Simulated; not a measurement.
AlP under strains and displacements

Method: DFT PBEsol, scalar-relativistic, plane waves, PAW.

Plane waves to 420 eV, a k mesh through Γ of 9×9×4 on the computed 4-atom cell and Gaussian smearing (0.02 eV); no spin polarisation.

Reference cell:

```yaml
crystal:
  lattice:
    - [3.86348, 0.00000, 0.00000]
    - [-1.93174, 3.34587, 0.00000]
    - [0.00000, 0.00000, 6.34144]
  atoms:
    - { symbol: Al, position: [0.33333, 0.66667, 0.00007] }
    - { symbol: Al, position: [0.66667, 0.33333, 0.50007] }
    - { symbol: P, position: [0.33333, 0.66667, 0.37493] }
    - { symbol: P, position: [0.66667, 0.33333, 0.87493] }
```

Each variant moves atoms of this cell by the vectors given, if any (Å), and then applies a symmetric strain (tensor components, Cartesian axes). The reference cell isn't relaxed at this level. Energies are per atom at zero smearing, counted from the lowest variant. Pressure is positive in compression.

1. no strain; moves: P4 (-0.039, 0.021, -0.009)
2. strain (xx yy zz yz xz xy, %) -2.23 -2.23 6.77 0.00 0.00 0.00; moves: Al1 (0.000, 0.000, 0.250); Al2 (0.000, 0.000, 0.250); P3 (0.000, 0.000, -0.250); P4 (0.000, 0.000, -0.250)
3. strain (xx yy zz yz xz xy, %) 3.98 3.98 2.48 0.00 0.00 0.00; moves: Al1 (0.000, 0.000, -0.060); Al2 (0.000, 0.000, -0.060); P3 (0.000, 0.000, 0.060); P4 (0.000, 0.000, 0.060)
4. no strain; moves: Al2 (0.090, 0.199, -0.055)
5. strain (xx yy zz yz xz xy, %) 2.23 -1.29 -0.24 0.00 0.76 0.00; moves: Al1 (0.010, -0.275, -0.155); Al2 (0.010, 0.275, -0.155); P3 (-0.010, 0.032, 0.155); P4 (-0.010, -0.032, 0.155)
6. strain (xx yy zz yz xz xy, %) 1.30 1.30 -7.70 0.00 0.00 0.00; moves: Al1 (0.000, 0.000, -0.100); Al2 (0.000, 0.000, -0.100); P3 (0.000, 0.000, 0.100); P4 (0.000, 0.000, 0.100)

Question: Order the variants by energy, lowest first.

Answer: 1 (0.0 meV/atom), 4 (63.0 meV/atom), 6 (67.2 meV/atom), 3 (74.4 meV/atom), 5 (283.9 meV/atom), 2 (722.5 meV/atom).

Question: Order them by pressure, highest first.

Answer: 2 (4.33 GPa), 6 (4.29 GPa), 5 (2.33 GPa), 4 (0.83 GPa), 1 (-0.10 GPa), 3 (-7.09 GPa).

 The smearing is narrow for a metal on this mesh.

This wurtzite form isn't the usual stable structure of the compound.

Time and hardware: 6 timed runs behind this (PBEsol single point; inputs of 4 atoms) needed 1.9 to 9.2 s of wall time each (median 3.7 s), on one thread (processor not recorded). Launch command: `dft run input.yaml --threads 1 --pin off --max-ram 1331MiB --backend cpu --events-out ev --progress --plain --runs-dir out`. The program was a development build.
